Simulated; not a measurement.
# SnSeS (P3m1): equation of state

How stiff is SnSeS in PBEsol, and what volume does it want? The cell is scaled to several volumes.

Program: an electronic-structure code. These are calculated values, not measurements. Logs are shortened: lines on timing, memory, paths and dates and some standing lists are left out, and cuts for length are marked.

### 1 The structure

It takes space group P3m1 (No. 156, trigonal). The conventional cell has a = 3.760 Å, b = 3.760 Å, c = 6.364 Å, α = 90.00°, β = 90.00°, γ = 120.00°. Sn (site symmetry 3m) has 3 S at 2.61 Å and 3 Se at 2.69 Å as nearest neighbours. Around Se (site symmetry 3m) lie 3 Sn at 2.69 Å. Around S (site symmetry 3m) lie 3 Sn at 2.61 Å.

The cell comes from a database or a generator and needn't be the stable form of this composition.

### 2 Equation of state, PBEsol

Potentials or basis: all-electron LAPW, scalar-relativistic.

No new run: the results of the series are fitted here.

What came out:

```yaml
Equilibrium_volume: 25.69 Å³/atom
Bulk_modulus_at_fixed_shape_and_positions: 68 GPa
Pressure_derivative_of_the_bulk_modulus: 4.8
```

Energy against volume, from the lowest point:
| volume (Å³/atom) | energy (meV/atom) |
| --- | --- |
| 24.417 | 14.50 |
| 24.936 | 4.59 |
| 25.456 | 0.00 |
| 25.975 | 0.16 |
| 26.495 | 4.54 |
| 27.015 | 12.67 |
| 27.534 | 24.14 |

Caveat: the cell was scaled at fixed shape and fractional positions, which overstates the stiffness of a crystal with free parameters, most of all of layers and chains; this functional lacks dispersion, which binds the layers, so the pressure and a relaxed spacing across them are unreliable.

The PBEsol equation of state behind this (3 atoms in its input) took 2.5 min of wall time on 2 threads of Arm Neoverse V1. The host was shared, and the program was a development build.
